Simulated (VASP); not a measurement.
SnSeS: single point with PBE

The system is SnSeS.

```xyz
3
Lattice="3.7125 0.0000 0.0000 -1.8563 3.2151 0.0000 0.0000 0.0000 6.9926" Properties=species:S:1:pos:R:3 pbc="T T T"
Sn    0.0000    2.1434    0.0499
Se    0.0000    0.0000    5.4330
S     1.8563    1.0717    1.5097
```

The cell comes from a database or a generator and needn't be the stable form of this composition.

The cell isn't the ideal one: biaxial strain in the a-b plane, c and atoms relaxed: -2.0 %.

```json
{
 "Program": "VASP 6.6.1",
 "Task": "single point",
 "Functional": "PBE",
 "Potentials or basis": "VASP PAW PBE potentials, release 64 (Sn_d, Se, S)",
 "Cutoff": "520 eV",
 "k mesh": "9 × 9 × 4",
 "Occupations": "gaussian, width 0.02 eV",
 "Spin": "no spin polarisation"
}
```

* Pressure: 2.6 GPa
* Largest force: 0.301 eV/Å
* Band gap on the k mesh: 0.95 eV, indirect (least direct gap 1.45 eV)

Forces on the atoms (eV/Å):
```
Sn   0.000  0.000  0.040
Se   0.000  0.000 -0.301
S    0.000  0.000  0.261
```

Stress tensor (GPa, compression positive):
```
3.12 0.00 0.00
0.00 3.12 0.00
0.00 0.00 1.67
```

Levels at points of the mesh, in eV from the valence-band top:
| k point | band 10 | band 11 | band 12 | band 13 | band 14 | band 15 | band 16 | band 17 |
| --- | --- | --- | --- | --- | --- | --- | --- | --- |
| (0.00, 0.00, 0.00) | -0.97 | -0.92 | -0.01 | -0.01 | 1.53 | 3.37 | 4.89 | 4.89 |
| (0.00, 0.00, 0.50) | -0.98 | -0.98 | 0.00 | 0.00 | 2.22 | 3.38 | 4.85 | 4.85 |

It took 50 s on 1 thread of AMD EPYC 9R45 96-Core Processor (Zen 5), with other jobs on the host, peak memory 0.21 GiB.

Caveat: spin-orbit coupling is left out, which moves the levels of the heavy elements; an odd mesh through Γ misses points on the zone boundary, where band edges often lie; this functional lacks dispersion, which binds the layers, so the pressure and a relaxed spacing across them are unreliable.
